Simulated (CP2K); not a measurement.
The system is ZrO2.

```
Zr O
1.0
     4.86771    0.00000    0.00000
     0.00000    4.86771    0.00000
     0.00000    0.00000    3.25880
Zr O
2 4
Cartesian
  2.4339 2.4339 1.6294
  0.0000 0.0000 0.0000
  1.4876 3.3801 0.0000
  3.9214 3.9214 1.6294
  0.9463 0.9463 1.6294
  3.3801 1.4876 0.0000
```

Measurements of this composition are mostly on another form, of space group No. 14.

Base run:

| Property | Result |
| --- | --- |
| Program | CP2K 2026.2 |
| Functional | HLE16 |
| Potentials or basis | POTENTIAL_UZH Zr GTH-PBE-q12, O GTH-PBE-q6; DZVP-MOLOPT-PBE-GTH basis |
| Density cutoff | 11565 eV |
| k mesh | 6 × 6 × 8 |
| Occupations | fermi-dirac, width 0.05 eV |
| Spin | no spin polarisation |

Its results: band gap on the k mesh 3.75 eV, indirect (least direct gap 3.79 eV); pressure -25.9 GPa; largest force 0.676 eV/Å.

Task: After a change of settings the same cell gave: band gap on the k mesh 4.07 eV, direct; pressure 2.5 GPa; largest force 0.061 eV/Å. Which change was it?
A. functional from HLE16 to BLYP
B. functional from HLE16 to r2SCAN
C. functional from HLE16 to PBE
D. functional from HLE16 to LDA

Result: B.

Caveats: the potentials were made for another functional, which shifts forces and pressure; the basis of atomic orbitals isn't converged, which shifts pressures, moduli and gaps; the potentials were made for a functional far from this one (some runs).

Cost: 7 timed runs behind this (inputs of 6 atoms) took 74 s to 3.4 min of wall time each (median 76 s), on one thread of Arm Neoverse V1. Of these: BLYP single point, 75 s; LDA band structure, 76 s; PBE single point, 76 s; HLE16 single point, 97 s; r2SCAN band structure, 3.4 min. The times give a sense of scale, and aren't a controlled comparison. The hosts were shared, so the times are rough.
